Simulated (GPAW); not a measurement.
Runs of GPAW 26.7.0 on MgO2. It takes space group Pa-3 (No. 205, cubic). The conventional cell has a = 4.829 Å, b = 4.829 Å, c = 4.829 Å, α = 90.00°, β = 90.00°, γ = 90.00°. Mg (site symmetry -3) has 6 O at 2.07 Å as nearest neighbours. O (site symmetry 3) is surrounded by 1 O at 1.50 Å. The cell is a database's computed one.

```csv
task,level,potentials or basis,k mesh,cutoff (eV),smearing,maxiter,kernel,eta,response ecut,scissors,mesh quality,gap on the mesh (eV),pressure (GPa),largest force (eV/Å)
single point,PBE,"SG15 ONCV 1.2, pw",3 × 3 × 3,800,fermi-dirac 0.05 eV,80,-,-,-,-,coarse,3.98,-16.3,(b)
optical spectrum,LDA,"the program's PAW data sets (release 1.2.1) made for this functional, other valence, pw",4 × 4 × 4,600,fermi-dirac 0.001 eV,150,RPA,0.05 eV,40 eV,0 eV,coarse,3.73,-,-
band structure,PBE,"PAW data sets generated in the run's folder for this functional, pw",4 × 4 × 4,800,fermi-dirac 0.05 eV,150,-,-,-,-,coarse,3.99,(c),0.09
single point,LDA,"the program's PAW data sets (release 1.2.1) made for this functional, other valence, pw",4 × 4 × 4,600,fermi-dirac 0.01 eV,150,-,-,-,-,not flagged,3.73,-10.3,(a)
```

Alike in all rows: no spin polarisation; cell as given.

Q: Fill in the values left out.

A: (a) 0.54; (b) 0.14; (c) 5.5.

Caveats: some runs use coarse meshes; so large a pressure means that the cell lies far from this level's equilibrium, or that cutoff or potentials fall short (some runs); an odd mesh through Γ misses points on the zone boundary, where band edges often lie (some runs); the long-wavelength limit can be off by a per cent or two (some runs); spectra need much finer meshes, so this one isn't converged (some runs); independent-particle spectra lack excitons (some runs); the cutoff is short for stress and forces, so pressures can be off by a GPa or more (some runs).

The runs don't all hold the same shells in valence.

Run times: 4 timed runs behind this (inputs of 12 atoms) needed 39 s to 7.7 min of wall time each, on one thread of Arm Neoverse V1 or Arm Neoverse V2. Of these: PBE single point, 39 s; LDA single point, 59 s; PBE band structure, 7.7 min. The times give a sense of scale, and aren't a controlled comparison. The hosts were shared with other jobs.
